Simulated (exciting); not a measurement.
AlAs:

```xyz
2
Lattice="0.0000 2.8304 2.8304 2.8304 0.0000 2.8304 2.8304 2.8304 0.0000" Properties=species:S:1:pos:R:3 pbc="T T T"
As    4.2456    4.2456    4.2456
Al    0.0000    0.0000    0.0000
```

Base run:

```yaml
Program: exciting sodium
Functional: PBEsol
Potentials_or_basis: all-electron LAPW+lo, shipped species files, valence relativity iora*
rgkmax: 8
k_mesh: 5 × 5 × 5, shifted
Occupations: gaussian, width 0.04 eV
Spin: no spin polarisation
```

Its results: band gap on the k mesh 1.55 eV, indirect (least direct gap 1.96 eV).

Question: The run is repeated on the same cell with these changes: functional from PBEsol to PBE; occupations from gaussian, width 0.04 eV to gaussian, width 0.05 eV. What comes out?

Answer: Band gap on the k mesh 1.66 eV, indirect (least direct gap 2.05 eV).

Caveats: rgkmax is low for these elements, so energy differences scatter by about 1 meV per atom; an odd mesh through Γ misses points on the zone boundary, where band edges often lie.

Wall time of the runs with 2 atoms in the input: PBE single point, 22 s on 2 threads; PBEsol single point, 25 s on 4 threads. They ran on Intel Xeon 6975P-C (Granite Rapids). The times give a sense of scale, and aren't a controlled comparison. The hosts were shared, so the times are rough.
